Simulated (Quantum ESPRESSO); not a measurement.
# TlBr (Pm-3m) in Quantum ESPRESSO: a series of runs, part 2 of 2

Quantum ESPRESSO 7.5.

## 3. Single point, PBE+D3(BJ), 29.63 Å³/atom

Input file pw.in:

```
&CONTROL
  calculation = 'scf'
  prefix = 'pwscf'
  outdir = './tmp'
  pseudo_dir = './pseudo'
  tprnfor = .true.
  tstress = .true.
  disk_io = 'nowf'
/
&SYSTEM
  ibrav = 0
  nat = 2
  ntyp = 2
  ecutwfc = 62
  nbnd = 16
  occupations = 'smearing'
  smearing = 'fd'
  degauss = 0.00367493
  vdw_corr = 'grimme-d3'
  dftd3_version = 4
/
&ELECTRONS
  conv_thr = 4d-10
  electron_maxstep = 120
  mixing_beta = 0.5
/
ATOMIC_SPECIES
Tl   204.3800 Tl.upf
Br    79.9040 Br.upf
CELL_PARAMETERS angstrom
   3.8987527127    0.0000000000    0.0000000000
   0.0000000000    3.8987527127    0.0000000000
   0.0000000000    0.0000000000    3.8987527127
ATOMIC_POSITIONS crystal
Tl     0.0000000000    0.0000000000    0.0000000000
Br     0.5000000000    0.5000000000    0.5000000000
K_POINTS automatic
7 7 7 0 0 0
```

Potentials or basis: PseudoDojo 0.4.1 SR PBE standard.

Run with:

```
$ OMP_NUM_THREADS=1 pw.x -in pw.in > pw.out
```

It converged, with:

```yaml
Free_energy: -2084.9373 eV
Pressure: 1.7 GPa
Band_gap_on_the_k_mesh: 2.21 eV, direct
```

Caveat: spin-orbit coupling is left out, which as a rule narrows the gap of such compounds by several tenths of an eV; an odd mesh through Γ misses points on the zone boundary, where band edges often lie.

## 4. Single point, PBE+D3(BJ), 30.26 Å³/atom

pw.in, as its differences from that of step 3:

```diff
@@ -30,5 +30,5 @@
 CELL_PARAMETERS angstrom
-   3.8987527127    0.0000000000    0.0000000000
-   0.0000000000    3.8987527127    0.0000000000
-   0.0000000000    0.0000000000    3.8987527127
+   3.9262096223    0.0000000000    0.0000000000
+   0.0000000000    3.9262096223    0.0000000000
+   0.0000000000    0.0000000000    3.9262096223
 ATOMIC_POSITIONS crystal
```

Run with:

```
$ OMP_NUM_THREADS=1 pw.x -in pw.in > pw.out
```

It converged, with:

```yaml
Free_energy: -2084.9479 eV
Pressure: 1.0 GPa
Band_gap_on_the_k_mesh: 2.24 eV, direct
```

Caveat: spin-orbit coupling is left out, which as a rule narrows the gap of such compounds by several tenths of an eV; an odd mesh through Γ misses points on the zone boundary, where band edges often lie.

## 5. Single point, PBE+D3(BJ), 30.89 Å³/atom

pw.in, as its differences from that of step 4:

```diff
@@ -30,5 +30,5 @@
 CELL_PARAMETERS angstrom
-   3.9262096223    0.0000000000    0.0000000000
-   0.0000000000    3.9262096223    0.0000000000
-   0.0000000000    0.0000000000    3.9262096223
+   3.9532877857    0.0000000000    0.0000000000
+   0.0000000000    3.9532877857    0.0000000000
+   0.0000000000    0.0000000000    3.9532877857
 ATOMIC_POSITIONS crystal
```

Run with:

```
$ OMP_NUM_THREADS=1 pw.x -in pw.in > pw.out
```

Hardware: 1 thread of Intel Xeon Platinum 8375C at 2.90GHz (Ice Lake), shared host.

Results (log left out):

| Item | Value |
| --- | --- |
| Free energy | -2084.9538 eV |
| Pressure | 0.5 GPa |
| Band gap on the k mesh | 2.27 eV, direct |

Caveat: spin-orbit coupling is left out, which as a rule narrows the gap of such compounds by several tenths of an eV; an odd mesh through Γ misses points on the zone boundary, where band edges often lie.

## 6. Single point, PBE+D3(BJ), 31.52 Å³/atom

pw.in, as its differences from that of step 5:

```diff
@@ -30,5 +30,5 @@
 CELL_PARAMETERS angstrom
-   3.9532877857    0.0000000000    0.0000000000
-   0.0000000000    3.9532877857    0.0000000000
-   0.0000000000    0.0000000000    3.9532877857
+   3.9800000000    0.0000000000    0.0000000000
+   0.0000000000    3.9800000000    0.0000000000
+   0.0000000000    0.0000000000    3.9800000000
 ATOMIC_POSITIONS crystal
```

Potentials or basis: PseudoDojo 0.4.1 SR PBE standard.

Run with:

```
$ OMP_NUM_THREADS=1 pw.x -in pw.in > pw.out
```

The run converged. Its results:

```
Free energy            : -2084.9559 eV
Pressure               : 0.1 GPa
Band gap on the k mesh : 2.30 eV, direct
```

Caveat: spin-orbit coupling is left out, which as a rule narrows the gap of such compounds by several tenths of an eV; an odd mesh through Γ misses points on the zone boundary, where band edges often lie.

## 7. Single point, PBE+D3(BJ), 32.15 Å³/atom

pw.in, as its differences from that of step 6:

```diff
@@ -30,5 +30,5 @@
 CELL_PARAMETERS angstrom
-   3.9800000000    0.0000000000    0.0000000000
-   0.0000000000    3.9800000000    0.0000000000
-   0.0000000000    0.0000000000    3.9800000000
+   4.0063583840    0.0000000000    0.0000000000
+   0.0000000000    4.0063583840    0.0000000000
+   0.0000000000    0.0000000000    4.0063583840
 ATOMIC_POSITIONS crystal
```

Run with:

```
$ OMP_NUM_THREADS=1 pw.x -in pw.in > pw.out
```

Hardware: 1 thread of Intel Xeon Platinum 8375C at 2.90GHz (Ice Lake), shared host.

It converged, with:

* Free energy: -2084.9561 eV
* Pressure: 0.1 GPa
* Band gap on the k mesh: 2.33 eV, direct

Caveat: spin-orbit coupling is left out, which as a rule narrows the gap of such compounds by several tenths of an eV; an odd mesh through Γ misses points on the zone boundary, where band edges often lie.

## 8. Single point, PBE+D3(BJ), 32.78 Å³/atom

pw.in, as its differences from that of step 7:

```diff
@@ -30,5 +30,5 @@
 CELL_PARAMETERS angstrom
-   4.0063583840    0.0000000000    0.0000000000
-   0.0000000000    4.0063583840    0.0000000000
-   0.0000000000    0.0000000000    4.0063583840
+   4.0323744272    0.0000000000    0.0000000000
+   0.0000000000    4.0323744272    0.0000000000
+   0.0000000000    0.0000000000    4.0323744272
 ATOMIC_POSITIONS crystal
```

Run with:

```
$ OMP_NUM_THREADS=1 pw.x -in pw.in > pw.out
```

The run converged. Its results:

```yaml
Free_energy: -2084.9593 eV
Pressure: 0.9 GPa
Band_gap_on_the_k_mesh: 2.35 eV, direct
```

Caveat: spin-orbit coupling is left out, which as a rule narrows the gap of such compounds by several tenths of an eV; an odd mesh through Γ misses points on the zone boundary, where band edges often lie.

## 9. Single point, PBE+D3(BJ), 33.41 Å³/atom

pw.in, as its differences from that of step 8:

```diff
@@ -30,5 +30,5 @@
 CELL_PARAMETERS angstrom
-   4.0323744272    0.0000000000    0.0000000000
-   0.0000000000    4.0323744272    0.0000000000
-   0.0000000000    0.0000000000    4.0323744272
+   4.0580590332    0.0000000000    0.0000000000
+   0.0000000000    4.0580590332    0.0000000000
+   0.0000000000    0.0000000000    4.0580590332
 ATOMIC_POSITIONS crystal
```

Potentials or basis: PseudoDojo 0.4.1 SR PBE standard.

Run with:

```
$ OMP_NUM_THREADS=1 pw.x -in pw.in > pw.out
```

Results (log left out):

- Free energy: -2084.9704 eV
- Pressure: 1.6 GPa
- Band gap on the k mesh: 2.38 eV, direct

Caveat: spin-orbit coupling is left out, which as a rule narrows the gap of such compounds by several tenths of an eV; an odd mesh through Γ misses points on the zone boundary, where band edges often lie.

## 10. Equation of state, PBE+D3(BJ)

No new run: the results of the series are fitted here.

Results:

```yaml
Equilibrium_volume: outside the volumes run
```

Energy against volume, from the lowest point:
```
volume (Å³/atom)  energy (meV/atom)
          29.631              16.50
          30.262              11.24
          30.892               8.27
          31.522               7.22
          32.153               7.14
          32.783               5.51
          33.414               0.00
```
